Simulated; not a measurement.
# Cu₂O: the gap under strain, fitted and tested

Plane-wave DFT, PBEsol, scalar-relativistic PAW potentials, cutoff 420 eV, no spin-orbit coupling; no spin polarisation. Cu₂O in space group Pn-3m. Biaxial strain in the a-b plane; c and atoms relaxed (conventional cell); Kohn–Sham gaps sought over the whole zone.

```csv
strain (%),space group,gap (eV)
-3.0,P4_2/nnm,0.494
-2.0,P4_2/nnm,0.520
-1.0,P4_2/nnm,0.542
+0.0,Pn-3m,0.561
+1.0,P4_2/nnm,0.509
+2.0,P4_2/nnm,?
+3.0,P4_2/nnm,0.414
```

Task: Fit the given gaps and predict the missing one.

Result: Next to zero the slopes are +19 meV per % on the compressed side and -52 on the stretched side. The slope drops at zero, where the strain lowers the symmetry and can split a degenerate edge, with another member setting the gap on each side, so only the side of the missing row is fitted, by a line: E_g = 0.560 -0.0488 ε eV (ε in %; scatter 1 meV). At +2.0 % this gives 0.462 eV; the run gave 0.460 eV, 2 meV away. The fit holds.

Cost: about 15 core-minutes for the runs cited, on Arm Neoverse V1 (shared hosts).